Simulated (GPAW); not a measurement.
GaAs:

```
As Ga
1.0
     3.99359    0.00000    0.00000
    -1.99680    3.45855    0.00000
     0.00000    0.00000    6.58611
As Ga
2 2
Direct
  0.66667 0.33333 0.87402
  0.33333 0.66667 0.37402
  0.66667 0.33333 0.49998
  0.33333 0.66667 0.99998
```

Measurements of this composition are mostly on another form, of space group No. 216.

Base run:

| Item | Value |
| --- | --- |
| Program | GPAW 26.7.0 |
| Functional | MS2 |
| Potentials or basis | GPAW PAW data sets (gpaw-data 1.2.1) |
| Cutoff | 600 eV |
| Basis | pw |
| k mesh | 6 × 6 × 3 |
| Occupations | fermi-dirac, width 0.05 eV |
| Spin | spin-orbit coupling, no magnetisation |

Its results: band gap on the k mesh 0.81 eV, direct; largest force 0.017 eV/Å.

Problem. The run is repeated on the same cell with these changes: functional from MS2 to optPBE-vdW; soc after scf from second variation without the xc potential to second variation. What comes out?

Solution. Band gap on the k mesh 0.42 eV, direct; largest force 0.039 eV/Å.

Caveats: spin-orbit coupling was added after a scalar SCF, so levels and gaps hold it while energy, forces, pressure and moments don't; this program's spin-orbit splittings come out too wide for heavy elements; the PAW data sets were made with another functional, which shifts forces and pressure a little.

Wall times with 4 atoms in the input: optPBE-vdW band structure, 97 s; MS2 band structure, 4.9 min. They ran on one thread of Arm Neoverse V1. The times give a sense of scale, and aren't a controlled comparison. The hosts were shared, so the times are rough.
